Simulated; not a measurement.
HgTe with iodine replacing Te, one structure, two calculations

Cell: a supercell of HgTe (space group P3_221) built from a computed structure from the Materials Project (it need not be an observed phase), with the ions relaxed around the defect (PBE).

Space group C2 (No. 5); a = 16.1528, b = 9.3259, c = 10.4080 Å.

```csv
site,Wyckoff,site symmetry,x,y,z
Hg1,2a,2,0.0000,0.3023,0.0000
Hg2,4c,1,0.7453,0.5926,0.9942
Hg4,2a,2,0.0000,0.8472,0.0000
Hg5,4c,1,0.1188,0.1057,0.6833
Hg6,4c,1,0.8245,0.3416,0.6841
Hg7,4c,1,0.3358,0.3265,0.6592
Hg8,4c,1,0.0734,0.5820,0.6707
I,2b,2,0.0000,0.2344,0.5000
Te14,4c,1,0.7505,0.5106,0.4993
Te16,2b,2,0.0000,0.7633,0.5000
Te17,4c,1,0.1189,0.1184,0.1676
Te18,4c,1,0.8708,0.3708,0.1681
Te19,4c,1,0.3697,0.3604,0.1639
Te20,4c,1,0.1208,0.6177,0.1660
```

One atom of each set is listed; the run and its k-mesh use a cell of 24 atoms with edges of 9.33, 9.33, 10.41 Å.

First run. Level of theory: DFT, PBE, plane waves and PAW, scalar-relativistic, 420 eV cutoff, Γ-centred 3×3×2 k-points, Fermi–Dirac smearing 0.01 eV, cell charge +1.

```
site  V_zz (10²¹ V/m²)     η
 Hg1             -27.0  0.37
 Hg2             -41.0  0.28
 Hg4             -42.9  0.10
 Hg5             18.83  0.74
 Hg6             -38.5  0.65
 Hg7             -36.7  0.27
 Hg8             -41.2  0.23
   I              34.4  0.39
Te14             -25.0  0.78
Te16             -28.9  0.78
Te17             -30.4  0.62
Te18             -21.7  0.83
Te19             -32.7  0.75
Te20             -34.3  0.66
```

Second run. The same atoms and settings, except that the functional is r2SCAN and the cutoff is 500 eV.

Problem. What does the second run give?

Solution. 

```tsv
site	V_zz	η	change of V_zz
Hg1	-31.3	0.33	-4.30
Hg2	-47.6	0.25	-6.62
Hg4	-49.8	0.09	-6.81
Hg5	21.3	0.75	+2.47
Hg6	-44.6	0.61	-6.04
Hg7	-42.6	0.25	-5.89
Hg8	-47.6	0.21	-6.34
I	33.0	0.43	-1.42
Te14	-25.7	0.76	-0.68
Te16	-30.5	0.72	-1.59
Te17	-31.6	0.60	-1.17
Te18	-22.3	0.82	-0.59
Te19	-33.9	0.73	-1.23
Te20	-35.5	0.65	-1.21
```

The largest change of V_zz is on Hg4, from -42.9 to -49.8. In per cent, |V_zz| changes by +13 to +16 on Hg, -4 on I, +3 to +6 on Te (all sites that start above 0.5).

The defect repeats with the cell of 24 atoms, so it feels its images: sites between two images don't show the values beside a lone defect, and zeros or small values of η there can come from the images' arrangement. Hg and Te carry a gradient in the pure host already, so the values there aren't the defect's effect alone. The relaxation keeps the site symmetry 2 of the start, so the impurity can move only along its axis; a start off the site could end lower. A uniform background compensates the cell's charge. Spin–orbit coupling is left out, which by the program's warning shifts gradients at and beside heavy atoms such as Hg by some per cent, and by up to a factor of two.
For the second run: With these PAW files V_zz is typically within 2 to 3 % of all-electron values, but misses above 10 % occur on I.

Run times: of two timed runs behind this (inputs of 24 atoms), the shorter took 2.8 min of wall time and the longer 6.8 min, on 4 threads of Arm Neoverse V1. Launch command: `dft run input.yaml --threads 4 --pin off --max-ram 8192MiB --backend cpu --events-out ev --progress --plain --runs-dir out`. The machines were shared with other jobs. The program was a development build.
